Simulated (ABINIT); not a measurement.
# NbRh (P4/mmm) in ABINIT: phonons with PBEsol

Aim: the phonons of NbRh with PBEsol.

Everything below comes from runs of ABINIT 10.8.3 (patched build). Logs are shortened: lines on timing, memory, paths and dates and some standing lists are left out, and cuts for length are marked. The log counts tension as positive stress, the text compression.

### Step 1. The undisturbed crystal

Symmetry: P4/mmm, No. 123, tetragonal system. Conventional cell: a = 2.842 Å, b = 2.842 Å, c = 3.809 Å, α = 90.00°, β = 90.00°, γ = 90.00°. Rh (site symmetry 4/mmm) is surrounded by 8 Nb at 2.77 Å and 4 Rh at 2.84 Å. Nb (site symmetry 4/mmm) is surrounded by 8 Rh at 2.77 Å and 4 Nb at 2.84 Å.

### Step 2. Phonons, PBEsol (cell relaxed at zero pressure by an earlier run)

Input file run.abi:

```
ndtset 2

pp_dirpath "./"
pseudos "Rh.GGA_PBE-JTH.xml, Nb.GGA_PBE-JTH.xml"

acell 5.395682885 5.395682885 7.1281980446
rprim
     1.0000000000     0.0000000000     0.0000000000
     0.0000000000     1.0000000000     0.0000000000
     0.0000000000     0.0000000000     1.0000000000
ntypat 2
znucl 45 41
natom 2
typat 1 2
chkprim 0
chksymtnons 0
tolsym 1.0e-6
xred
            1/2            1/2            1/2
            0.0            0.0            0.0

ecut 16.0
pawecutdg 32.0
pawxcdev 0
ecutsm 0.5

ngkpt 12 12 8
nshiftk 1
shiftk 0.0 0.0 0.0

ixc -116133

nband 23
occopt 7
tsmear 0.1 eV

nstep 80

prteig 0
prtebands 0
prtwf 0
prtden 0
prtpot 0

kptopt1 1
tolvrs1 1.0e-11
prtwf1 1
tolwfr1 1.0e-14
nbdbuf1 4
nline1 6

rfphon2 1
rfatpol2 1 2
rfdir2 1 1 1
getwfk2 1
kptopt2 2
nqpt2 1
qpt2 0.0 0.0 0.0
tolvrs2 1.0e-8
```

Input file mrgddb.in:

```
merged_DDB
NbRh
2
runo_DS1_DDB
runo_DS2_DDB
```

Input file anaddb.abi:

```
ddb_filepath "merged_DDB"
output_file "anaddb.abo"
outdata_prefix "ana"
asr 1
chneut 0
dipdip 0
dieflag 0
enunit 0
eivec 1
nph1l 1
qph1l 0.0 0.0 0.0 1.0
```

Potentials or basis: JTH PAW PBE v2.0.

The run is started by

```bash
> abinit run.abi > log 2>&1
> mrgddb < mrgddb.in > mrgddb.log 2>&1
> anaddb anaddb.abi > anaddb.log 2>&1
```

run.abo:

```text
.Version 10.8.3 of ABINIT
 DATASET    1 : space group P4/m m m (#123); Bravais tP (primitive tetrag.)
================================================================================
 Values of the parameters that define the memory need for DATASET  1.
     intxc =       0    ionmov =       0      iscf =      17    lmnmax =      18
     lnmax =       6     mgfft =      27  mpssoang =       3    mqgrid =    3001
     natom =       2  nloc_mem =       2    nspden =       1   nspinor =       1
    nsppol =       1      nsym =      16    n1xccc =       1    ntypat =       2
    occopt =       7   xclevel =       2
       mpw =         656          nfft =       10800          nkpt =         140
 PAW method is used; the additional fine FFT grid is defined by:
   mgfftf=        40    nfftf =     36000
================================================================================
================================================================================

 DATASET    2 : space group P4/m m m (#123); Bravais tP (primitive tetrag.)
================================================================================
 Values of the parameters that define the memory need for DATASET  2 (RF).
     intxc =       0      iscf =       7    lmnmax =      18     lnmax =       6
     mgfft =      27  mpssoang =       3    mqgrid =    3001     natom =       2
  nloc_mem =       2    nspden =       1   nspinor =       1    nsppol =       1
      nsym =      16    n1xccc =       1    ntypat =       2    occopt =       7
   xclevel =       2
      nfft =       10800          nkpt =         580
================================================================================
================================================================================

--------------------------------------------------------------------------------
------------- Echo of variables that govern the present computation ------------
--------------------------------------------------------------------------------
 -outvars: echo values of preprocessed input variables --------
            acell      5.3956828850E+00  5.3956828850E+00  7.1281980446E+00 Bohr
              amu      1.02905500E+02  9.29063800E+01
          chkprim           0
      chksymtnons           0
             ecut      1.60000000E+01 Hartree
           ecutsm      5.00000000E-01 Hartree
           getwfk1          0
           getwfk2          1
             iscf1         17
             iscf2          7
                       outvar_i_n : Printing only first  50 k-points.
              ixc     -116133
           jdtset        1    2
                       outvar_i_n : Printing only first  50 k-points.
           kptopt1          1
           kptopt2          2
         kptrlatt       12    0    0      0   12    0      0    0    8
          kptrlen      5.70255844E+01
            natom           2
            nband1         23
            nband2         23
           nbdbuf1          4
[... 269 lines left out ...]
 Unit cell volume ucvol=  2.0752604E+02 bohr^3
 Angles (23,13,12)=  9.00000000E+01  9.00000000E+01  9.00000000E+01 degrees
 setup1 : take into account q-point for computing boxcut.

 Coarse grid specifications (used for wave-functions):

 getcut: wavevector=  0.0000  0.0000  0.0000  ngfft=  20  20  27
         ecut(hartree)=     16.000   => boxcut(ratio)=   2.02567

 Fine grid specifications (used for densities):

 getcut: wavevector=  0.0000  0.0000  0.0000  ngfft=  30  30  40
         ecut(hartree)=     32.000   => boxcut(ratio)=   2.18341
--------------------------------------------------------------------------------

 ==>  initialize data related to q vector <==

 The list of irreducible perturbations for this q vector is:
    1)    idir= 1    ipert=   1
    2)    idir= 3    ipert=   1
    3)    idir= 1    ipert=   2
    4)    idir= 3    ipert=   2

================================================================================

 The perturbation idir=   2  ipert=   1 is
 symmetric of a previously calculated perturbation.
 So, its SCF calculation is not needed.

 The perturbation idir=   2  ipert=   2 is
 symmetric of a previously calculated perturbation.
 So, its SCF calculation is not needed.

--------------------------------------------------------------------------------
 Perturbation wavevector (in red.coord.)   0.000000  0.000000  0.000000
 Perturbation : displacement of atom   1   along direction   1
 Found     4 symmetries that leave the perturbation invariant.
 symkpt : the number of k-points, thanks to the symmetries,
 is reduced to   245 .
[... 183 lines left out ...]
 2DEtotal=    0.4585217618E+01 Ha. Also 2DEtotal=    0.124770127638E+03 eV
    (2DErelax=   -2.3258637133E+03 Ha. 2DEnonrelax=    2.3304489309E+03 Ha)
    (  non-var. 2DEtotal :    4.5846872308E+00 Ha)

================================================================================

 ---- first-order wavefunction calculations are completed ----

 ==> Compute Derivative Database <==

  Dynamical matrix, in cartesian coordinates,
   if specified in the inputs, asr has been imposed
     j1       j2             matrix element
  dir pert dir pert     real part    imaginary part

   1    1   1    1         0.0394057138         0.0000000000
   1    1   1    2        -0.0394057138         0.0000000000

   2    1   2    1         0.0394057138         0.0000000000
   2    1   2    2        -0.0394057138         0.0000000000
[... 10 lines left out ...]
   3    2   3    1        -0.0902935145         0.0000000000
   3    2   3    2         0.0902935145         0.0000000000

  Phonon wavevector (reduced coordinates) :  0.00000  0.00000  0.00000
 Phonon energies in Hartree :
   0.000000E+00  0.000000E+00  0.000000E+00  6.653952E-04  6.653952E-04
   1.007221E-03
 Phonon frequencies in cm-1    :
   0.000000E+00  0.000000E+00  0.000000E+00  1.460374E+02  1.460374E+02
   2.210594E+02

== END DATASET(S) ==============================================================
================================================================================

 -outvars: echo values of variables after computation  --------
            acell      5.3956828850E+00  5.3956828850E+00  7.1281980446E+00 Bohr
           etotal1    -1.6896249242E+02
           etotal2     4.5852176185E+00
            fcart1    -0.0000000000E+00 -0.0000000000E+00 -0.0000000000E+00
                      -0.0000000000E+00 -0.0000000000E+00 -0.0000000000E+00
            fcart2     0.0000000000E+00  0.0000000000E+00  0.0000000000E+00
                       0.0000000000E+00  0.0000000000E+00  0.0000000000E+00
           strten1     6.0970217655E-05  6.0970217655E-05 -1.0656420510E-04
                       0.0000000000E+00  0.0000000000E+00  0.0000000000E+00
           strten2     0.0000000000E+00  0.0000000000E+00  0.0000000000E+00
                       0.0000000000E+00  0.0000000000E+00  0.0000000000E+00
           xangst      1.4276362090E+00  1.4276362090E+00  1.8860399787E+00
                       0.0000000000E+00  0.0000000000E+00  0.0000000000E+00
             xred      5.0000000000E-01  5.0000000000E-01  5.0000000000E-01
                       0.0000000000E+00  0.0000000000E+00  0.0000000000E+00
 Calculation completed.
```

Wall time 14 min (1 thread of Intel Xeon Platinum 8259CL at 2.50GHz (Skylake/Cascade Lake), shared host); peak memory 0.62 GiB.

Results:

| Item | Value |
| --- | --- |
| Free energy | -4597.7036 eV |
| Pressure | -0.2 GPa |
| Band gap on the k mesh | none (metal or under the smearing width) |
| Highest phonon frequency at Γ | 221 cm⁻¹ |

Phonon frequencies in cm⁻¹ (negative: imaginary):
```
              q point        frequencies
(0.000, 0.000, 0.000)  0 0 0 146 146 221
```

Caveat: the PAW data sets were made with another functional, which shifts forces and pressure a little.
